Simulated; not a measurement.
**K4V2O7: the band gap up the ladder of functionals**

An exercise on one series of results from a longer session: the logs are not shown, and one member is left open.

Program: an electronic-structure code. PAW datasets, plane waves. Spin-unpolarised throughout; all numbers are computed.

## Starting point

The cell was relaxed beforehand with r2SCAN.

Space group C2/m (No. 12), monoclinic; conventional cell a = 10.327 Å, b = 6.198 Å, c = 7.208 Å, β = 102.1°, 17.35 Å³ an atom. Near K stand 6 O at 2.76–3.15 Å; near K stand 4 O at 2.58 Å; near K stand 6 O at 2.62–2.98 Å; near V stand 4 O at 1.68–1.81 Å; near O stand 1 V at 1.68 Å.

Coordinates:

```
K V O
1.0
     5.16370   -3.09900    0.00177
     5.16370    3.09900    0.00177
    -1.51711    0.00000    7.04615
K V O
4 2 7
Cartesian
  2.8844 0.0000 2.1217
  5.9259 0.0000 4.9280
  -0.7586 0.0000 3.5231
  0.0000 0.0000 0.0000
  2.5319 0.0000 5.6205
  6.2784 0.0000 1.4292
  0.9065 0.0000 6.0522
  2.9070 1.3754 4.7292
  7.9038 0.0000 0.9975
  5.9033 1.3754 2.3205
  2.9070 -1.3754 4.7292
  5.1637 0.0000 0.0018
  5.9033 -1.3754 2.3205
```

The first run:

Contents of input.yaml:

```yaml
crystal:
  lattice:
    - [5.1637021321, -3.0990001057, 0.0017658925]
    - [5.1637021321, 3.0990001057, 0.0017658925]
    - [-1.51711122, 0.0, 7.0461470465]
  atoms:
    - { symbol: K, position: [0.3235107159, 0.3235107159, 0.3009564143] }
    - { symbol: K, position: [0.6764892841, 0.6764892841, 0.6990435857] }
    - { symbol: K, position: [0.0, 0.0, 0.5] }
    - { symbol: K, position: [0.0, 0.0, 0.0] }
    - { symbol: V, position: [0.3623192994, 0.3623192994, 0.7974887687] }
    - { symbol: V, position: [0.6376807006, 0.6376807006, 0.2025112313] }
    - { symbol: O, position: [0.2139419226, 0.2139419226, 0.8588259719] }
    - { symbol: O, position: [0.1581386705, 0.6019568747, 0.6709827041] }
    - { symbol: O, position: [0.7860580774, 0.7860580774, 0.1411740281] }
    - { symbol: O, position: [0.3980431253, 0.8418613295, 0.3290172959] }
    - { symbol: O, position: [0.6019568747, 0.1581386705, 0.6709827041] }
    - { symbol: O, position: [0.5, 0.5, 0.0] }
    - { symbol: O, position: [0.8418613295, 0.3980431253, 0.3290172959] }
kpoints:
  mp_grid: { grid: [6, 6, 4] }
  band_path:
    path:
      - [[0.0, 0.0, 0.0], [-0.3442057628379, 0.3442057628379, 6.561293758465e-18]]
      - [[-0.6557942371621, -0.3442057628379, -1.079264475235e-16], [-0.5, -0.5, -1.079264475235e-16], [0.0, 0.0, 0.0], [-0.5, -0.5, 0.5], [-0.6841611268776, -0.3158388731224, 0.5]]
      - [[-0.3158388731224, 0.3158388731224, 0.5], [-1.698351790081e-20, -1.471153118803e-20, 0.5], [0.0, 0.0, 0.0]]
      - [[-0.5, -2.380974420758e-17, 0.5], [0.0, 0.0, 0.0], [-0.5, -5.782329127601e-18, -5.396322376177e-17]]
    npoints: 10
hamiltonian:
  xc: pbe
scf:
  occupations: { method: fermi_dirac, width: 0.02 }
  n_extra_bands: 7
output:
  forces: true
  stress: true
  eigenvalues: true
```

Among the steps run: Band structure with PBE; r2SCAN; HSE06 at the same geometry; PBE0.

One of the session's tables, all rows but one given; the rest of the session is left out.

```
 level  gap (eV)
   PBE         ?
r2SCAN      3.87
 HSE06      5.07
  PBE0      5.84
```

**Question.** Estimate the row for PBE.

**Answer.** gap (eV): 3.50. In the column «gap (eV)» it is the lowest.

Meshes: PBE 6×6×4, r2SCAN 6×6×4, HSE06 4×4×2, PBE0 4×4×2

PBE reaches 69 % of the HSE06 value, and r2SCAN 76 %. PBE0 lies 0.77 eV above HSE06, which differs from it by screening the long-range exchange.

Limits of these values: Warnings in the runs' records: stress scf threshold loose, stress exchange threshold loose.

Wall times with 13 atoms in the input: r2SCAN single point, 4.8 s; PBE band structure, 7.6 s; HSE06 single point, 53 s; PBE0 single point, 1.7 min. They ran on one NVIDIA H100 GPU, with 2 threads of AMD EPYC 7R13 (Zen 3). Each time covers all that its run computed. The hosts were shared, so the times are rough. The program was a development build.
